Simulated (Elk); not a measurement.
**MgO in Elk: the effect of functional**

MgO:

```xyz
2
Lattice="2.9380 0.0000 0.0000 -1.4690 2.5444 0.0000 0.0000 0.0000 2.6797" Properties=species:S:1:pos:R:3 pbc="T T T"
Mg    0.0000    0.0000    0.0000
O     0.0000    1.6963    1.3398
```

Measurements of this composition are mostly on another form, of space group No. 225.

Alike in all runs:

| Item | Value |
| --- | --- |
| Program | Elk 11.2.3 (patched build) |
| Task | band structure |
| Potentials or basis | APW+lo |
| rgkmax | 8 |
| k mesh | 10 × 10 × 10 |
| Occupations | fermi-dirac, width 0.05 eV |
| Spin | no spin polarisation |

**Question.** One run gave: gap on the mesh 5.42 eV. Which functional did it use?
A. PBEsol
B. LDA
C. TB-mBJ

**Answer.** C.

```tsv
functional	gap on the mesh (eV)
LDA	2.96
PBEsol	2.94
TB-mBJ	5.42
```

Caveats: this is a model potential without an energy functional, so only levels have meaning (some runs).

Runs at the PBE level aren't shown here.

Wall-clock times with 2 atoms in the input: LDA band structure, 52 s; PBEsol band structure, 58 s; TB-mBJ band structure, 4.8 min. They ran on 2 threads of Arm Neoverse V1. The times give a sense of scale, and aren't a controlled comparison. The hosts were shared, so the times are rough.
